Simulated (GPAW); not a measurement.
Here is a GPAW 26.7.0 calculation.

File run.py:

```python
from ase import Atoms
from ase.dft.bandgap import bandgap
from ase.io import write
from gpaw import GPAW, PW
from gpaw.response.df import DielectricFunction

atoms = Atoms(['Ir', 'Sn', 'Sn'],
              cell=[[0.0, 3.1261704254, 3.1261704254],
                    [3.1261704254, 0.0, 3.1261704254],
                    [3.1261704254, 3.1261704254, 0.0]],
              scaled_positions=[[0.0, 0.0, 0.0],
                                [0.75, 0.75, 0.75],
                                [0.25, 0.25, 0.25]],
              pbc=True)

calc = GPAW(mode=PW(400),
            xc='PBE',
            kpts={'size': (6, 6, 6), 'gamma': True},
            occupations={'name': 'fermi-dirac', 'width': 0.05},
            nbands=36,
            convergence={'density': 1e-06},
            maxiter=150,
            txt='gpaw.txt')
atoms.calc = calc
energy = atoms.get_potential_energy()
calc.write('gs.gpw')
write('result.traj', atoms)
print(f'Energy: {energy:.6f} eV')
print('Fermi level:', round(calc.get_fermi_level(), 4), 'eV')
print(f'Gap: {bandgap(calc)[0]:.4f} eV, direct: {bandgap(calc, direct=True)[0]:.4f} eV')

dense = calc.fixed_density(kpts={'size': (14, 14, 14), 'gamma': True},
                           nbands=58, convergence={'bands': 52, 'eigenstates': 1e-7},
                           update_fermi_level=True, txt='dense.txt')
dense.write('dense.gpw', mode='all')

df = DielectricFunction('dense.gpw', frequencies={'type': 'nonlinear', 'domega0': 0.05, 'omega2': 10},
                        eta=0.1, ecut=50, nbands=52, rate='eta', txt='df.txt')
for direction in ['x']:
    df.get_dielectric_function(xc='RPA', direction=direction, filename=f'df_{direction}.csv')
```

Potentials or basis: GPAW PAW data sets (gpaw-data 1.2.1), pw.

Command:

```sh
$ OMP_NUM_THREADS=1 python run.py
```

Estimate the band gap on the k mesh.

none (metal or under the smearing width).

Dielectric function (mean over the directions given):
| energy (eV) | real part | imaginary part |
| --- | --- | --- |
| 0.51 | -99.82 | 67.10 |
| 1.43 | -12.42 | 14.78 |
| 2.42 | 0.65 | 11.59 |
| 3.43 | 1.36 | 9.95 |
| 4.44 | 2.39 | 8.84 |
| 5.31 | 4.81 | 12.01 |
| 6.31 | -4.93 | 9.74 |
| 7.29 | -4.18 | 5.19 |
| 8.25 | -3.40 | 3.16 |
| 9.27 | -2.36 | 2.22 |
| 10.16 | -1.82 | 1.66 |
| 11.20 | -1.49 | 1.32 |
| 12.19 | -1.06 | 0.95 |
| 13.24 | -0.70 | 0.88 |
| 14.22 | -0.45 | 0.78 |
| 15.13 | -0.43 | 0.62 |
| 16.21 | -0.18 | 0.48 |
| 17.36 | -0.07 | 0.41 |
| 18.58 | 0.11 | 0.30 |
| 19.87 | 0.27 | 0.25 |

Caveat: the intraband term hangs on this k mesh; the long-wavelength limit can be off by several per cent where d states take part; independent-particle spectra lack excitons. The run has no spin-orbit coupling, so splittings on Ir are missing.

Cost: the GPAW run behind this (3 atoms in its input) took 3.4 min on one thread of Arm Neoverse V2. The host was shared with other jobs.
